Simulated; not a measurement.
**CoCu2GeS4, several self-consistent solutions**

```yaml
crystal:
  lattice:
    - [-5.29570, 5.29570, 10.47090]
    - [2.64785, -2.64785, 5.23545]
    - [2.64785, 2.64785, -5.23545]
  atoms:
    - { symbol: Co, position: [0.00000, 0.00000, 0.00000] }
    - { symbol: Cu, position: [0.37500, 0.25000, 0.50000] }
    - { symbol: Cu, position: [0.12500, 0.75000, 0.50000] }
    - { symbol: Ge, position: [0.25000, 0.50000, 0.00000] }
    - { symbol: S, position: [0.19350, 0.38700, 0.51000] }
    - { symbol: S, position: [0.30650, 0.12300, 0.00000] }
    - { symbol: S, position: [0.43850, 0.87700, 0.49000] }
    - { symbol: S, position: [0.06150, 0.61300, 0.00000] }
    - { symbol: Co, position: [0.50000, 0.00000, 0.00000] }
    - { symbol: Cu, position: [0.87500, 0.25000, 0.50000] }
    - { symbol: Cu, position: [0.62500, 0.75000, 0.50000] }
    - { symbol: Ge, position: [0.75000, 0.50000, 0.00000] }
    - { symbol: S, position: [0.69350, 0.38700, 0.51000] }
    - { symbol: S, position: [0.80650, 0.12300, 0.00000] }
    - { symbol: S, position: [0.93850, 0.87700, 0.49000] }
    - { symbol: S, position: [0.56150, 0.61300, 0.00000] }
```

Computed with plane-wave PAW DFT: PBE, 420 eV cutoff, 3×6×6 Γ-centred mesh, fermi-dirac occupations of width 0.050 eV. The atoms are fixed and numbered as listed; spin is collinear, without spin-orbit coupling.

Different starts of the self-consistent cycle ended in different solutions. Their moments in μB:

| state | Co1 | Co9 | other atoms together | size of the net moment a cell |
| --- | --- | --- | --- | --- |
| A | 2.13 | 2.13 | 0.96 | 5.88 |
| B | 0.00 | 0.00 | 0.00 | 0.00 |
| C | 2.09 | -2.09 | 0.00 | 0.00 |

Site moments are taken in small spheres that don't touch (radius about 0.4 of the atom's shortest bond), so those of the magnetic atoms read low, and they needn't add up to the net moment. State B was run without spin polarisation.

What is the order in energy at zero smearing?

State C (antiparallel, compensated) is lowest; A (parallel moments) lies 6.1 meV above it, B (without moments) lies 104 meV above it, all counted an atom of the cell.

How much does the cell gain by forming moments?

104 meV an atom of the cell, or 830 meV for each Co atom, against state B, which has none. A run without spin would miss this and give wrong energies and forces. That state isn't the paramagnet, which keeps its moments, so this is no ordering energy.

The cell is that of a Crystallography Open Database entry, unchanged but doubled along one cell vector so that moments can oppose.

Caveats: only orders that fit this cell and collinear spins were tried, so the true order may need a larger cell or canted moments; atoms and cell are not relaxed, and each state would relax in its own way; semilocal functionals without U often misplace the states of 3d oxides, halides and chalcogenides; the k mesh is coarse, so differences of a few meV are uncertain where a state is a metal; one start a pattern, so a lower state of the same pattern may exist; the atoms stand off equilibrium, with forces up to 0.9 eV/Å.
